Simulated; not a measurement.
# TiMo: how the settings move a single-point run

Aim: see which settings change the result for TiMo, by how much, and at what cost.

Method: reference: DFT, PBE, all-electron PAW with datasets made for the crystal, scalar-relativistic.

## 1. The system as given

Symmetry: Cmmm, No. 65, orthorhombic system. Conventional cell: a = 3.187 Å, b = 4.721 Å, c = 4.251 Å, α = 90.00°, β = 90.00°, γ = 90.00°. Ti (site symmetry mmm) is surrounded by 4 Mo at 2.66 Å and 4 Ti at 2.85 Å. Around Mo (site symmetry mmm) lie 4 Ti at 2.66 Å and 4 Mo at 2.85 Å.

As a file:

```
Ti Mo
1.0
     1.59357   -2.36042    0.00000
     1.59357    2.36042    0.00000
     0.00000    0.00000    4.25072
Ti Mo
1 1
Direct
  0.50000 0.50000 0.50000
  0.00000 0.00000 0.00000
```

## 2. Reference

File input.yaml:

```yaml
crystal:
  lattice:
    - [1.593572, -2.3604228448, 0.0]
    - [1.593572, 2.3604228448, 0.0]
    - [0.0, 0.0, 4.2507215034]
  atoms:
    - { symbol: Ti, position: [0.5, 0.5, 0.5] }
    - { symbol: Mo, position: [0.0, 0.0, 0.0] }
kpoints:
  mp_grid: { grid: [11, 11, 7] }
scf:
  occupations: { method: fermi_dirac, width: 0.05 }
hamiltonian:
  xc: pbe
  pseudopotentials: { kind: all_electron, datasets: crystal }
output:
  forces: true
  stress: true
  eigenvalues: true
  efg: { contact_densities: true }
```

Run with:

```sh
$ dft run input.yaml --threads 1 --pin off --max-ram 2048MiB --backend cpu --events-out ev --progress --plain --runs-dir out
```

Excerpt of the output:

```text
[...]
Basis set: ecut = 280 eV, 341 PW (Γ), exchange–correlation on 32×32×48 points (8 copies of the dense FFT grid, shifted against one another)
[...]
k-points: 144 of 847
[...]
SCF iter   1: F=—  HF=-133412.895296 eV  |F-HF|=—  |Δ(HF+E_count)|=         —  Δρ=1.32e-1  dr2=1.13e1  ethr=4.34e-2  ⟨swp⟩=2.0  Hψ=15987  notcnv=0
preconditioner: auto → none  [metal: Δε(μ)=0.003 eV  Ē_g=6.426 eV  σ=0.050 eV  W_gap=0.02  n_scr=6 (ndim 8)  ℏωp=20.8 eV  f_vac=0.000  D(μ)=3.03/eV (n_scr^D=36)  sad-step TF]
SCF iter   2: F=—  HF=-133411.626276 eV  |F-HF|=—  |Δ(HF+E_count)|=    1.27e0  Δρ=6.30e-2  dr2=1.38e0  ethr=4.34e-2  ⟨swp⟩=2.4  Hψ=6108  notcnv=0  defer=2
[...]
SCF iter   9: F=—  HF=-133411.338415 eV  |F-HF|=—  |Δ(HF+E_count)|=   4.08e-6  Δρ=5.76e-5  dr2=1.06e-6  ethr=8.14e-8  ⟨swp⟩=2.0  Hψ=4977  notcnv=0
SCF iter  10: F=-133411.338414 eV  HF=-133411.338414 eV  |F-HF|=1.19e-8  |Δ(HF+E_count)|=   1.05e-7  Δρ=1.04e-5  dr2=2.86e-8  ethr=4.07e-9  ⟨swp⟩=3.0  Hψ=5523  notcnv=0
[...]
SCF converged after 10 iterations
Free energy (F): -133411.338416 eV
[...]
E sigma→0 (E₀):  -133411.328086 eV
[...]
Fermi energy:    18.552363 eV
[...]
  P = ⅓ Tr σ = -0.2173 GPa (-2.173 kbar)
[...]
```

Run time: 14 s. Hardware: 1 thread of Arm Neoverse V2, shared host; peak memory 0.61 GiB.

## 3. Changing settings: xc revpbe

input.yaml: that of step 2 with these lines changed.

```diff
@@ -13,3 +13,3 @@
 hamiltonian:
-  xc: pbe
+  xc: revpbe
   pseudopotentials: { kind: all_electron, datasets: crystal }
```

Run with:

```sh
$ dft run input.yaml --threads 1 --pin off --max-ram 2048MiB --backend cpu --events-out ev --progress --plain --runs-dir out
```

The log of the run, shortened:

```text
[...]
band count auto-derived: 21 (N_el = 26.0; filled up to band 13; 17 by the electrons, moments and atoms)
Mo: output.efg is read without spin–orbit coupling, which moves field gradients at and beside such atoms by some per cent and up to a factor of two; PAW files take it under magnetization.noncollinear and magnetization.spin_orbit
[...]
Pseudopotentials: kind: all_electron
Pseudopotential: Ti, paw, valence charge 12, recommended cutoff 280 eV (normal), Koelling and Harmon's equation, gaussian nucleus
Pseudopotential: Mo, paw, valence charge 14, recommended cutoff 280 eV (normal), Koelling and Harmon's equation, gaussian nucleus
Functional definition: revPBE
[...]
Crystal: 2 atoms, lattice volume = 31.978 Å³
Basis set: ecut = 280 eV, 341 PW (Γ), exchange–correlation on 32×32×48 points (8 copies of the dense FFT grid, shifted against one another)
Bands: 21, of which v1, the nominal top of the filled ones, is band 13 counted from 1 (12 counted from 0)
Symmetry: 8 space group operations
Space group: Cmmm (ITA 65), of the structure as read, at distance tolerance 3.2e-5 Å
k-points: 144 of 847
[...]
SCF iter   1: F=—  HF=-133420.848553 eV  |F-HF|=—  |Δ(HF+E_count)|=         —  Δρ=1.30e-1  dr2=1.08e1  ethr=4.15e-2  ⟨swp⟩=2.0  Hψ=15971  notcnv=0
[...]
SCF iter  10: F=-133419.427958 eV  HF=-133419.427958 eV  |F-HF|=1.95e-9  |Δ(HF+E_count)|=   8.59e-9  Δρ=8.54e-6  dr2=1.60e-8  ethr=1.67e-9  ⟨swp⟩=3.0  Hψ=5693  notcnv=0
[...]
By the cutoff:   a pressure is off by up to 0.006 GPa (1.2 times the spheres' own share and the shells' term, over an atom's volume, and 0.004 GPa: a bound that held against runs at twice the plane waves)
Past the cutoffs: a stress includes 0.0011 GPa for waves and charges beyond them, in addition to the slope of what the spheres take
In the spheres:  the bands' charges fall short by 2.4e-6 e at most (sound up to 1e-3)
Fermi energy:    18.619627 eV
[...]
  The terms above E_closure are by the made datasets' own strengths, without shells solved beside the bands.
--- Forces (eV/Å), atoms counted from 1 ---
  atom   1  Ti     0.00000000    -0.00000000     0.00000000
  atom   2  Mo    -0.00000000     0.00000000     0.00000000
[...]
--- Stress (GPa, compression-positive) ---
        2.320510       0.000000       0.000000
        0.000000       0.761008       0.000000
        0.000000       0.000000       3.829607
  P = ⅓ Tr σ = 2.3037 GPa (23.037 kbar)
--- PAW observables at the nuclei: V_zz in 10²¹ V/m², potentials from the cell's mean, atoms counted from 1 ---
  atom   1  Ti V_zz =    -1.949190   η = 0.1227   by run symmetry: allowed
            electrostatic potential = -2536.563790 V   contact ρ = 56867.677161 e/Å³
  atom   2  Mo V_zz =    +9.500574   η = 0.7323   by run symmetry: allowed
            electrostatic potential = -6358.973279 V   contact ρ = 595588.666002 e/Å³
--- Band table (eV; the first three rows and the last of 144) ---
  k-point 0: bands = ["-41.7103", "-37.8109", "-16.0050", "-15.5132", "-15.3499", "-13.8094", "-13.7985", "-13.7618", "12.3370", "14.8516", "16.9085", "18.1625", "18.6227", "19.7237", "20.9744", "21.0116", "21.3388", "21.5533", "21.6486"]
[...]
```

Run time: 14 s. Hardware: 1 thread of Arm Neoverse V2, shared host; peak memory 0.61 GiB.

Total energies don't compare across a change of functional; the pressure goes from -0.2 to 2.3 GPa. At this fixed cell a higher pressure means that this functional prefers a larger volume than the reference.

## 4. Side by side

```
         run     ending   energy change  pressure (GPa)  gap (eV)  force (eV/Å)  cycles  time
   reference  converged               -            -0.2      0.00          0.00      10  14 s
1: xc revpbe  converged  not comparable             2.3      0.00          0.00      10  14 s
```

Residual by cycle in the longest SCF loop of each run; runs are numbered as in the table. The quantity is the density residual dr2, in eV.

```
cycle  reference   run 1
    1       11.3    10.8
    2       1.38    1.34
    3       2.03       2
    4        1.3    1.27
    5      0.161   0.156
    6     0.0222  0.0235
    7     1.1e-4  1.3e-4
    8     2.1e-5  1.2e-5
    9     1.1e-6  4.3e-7
   10     2.9e-8  1.6e-8
```

A change of functional puts the total energy on another scale; the pressure goes from -0.2 to 2.3 GPa. At this fixed cell a higher pressure means that this functional prefers a larger volume than the reference.
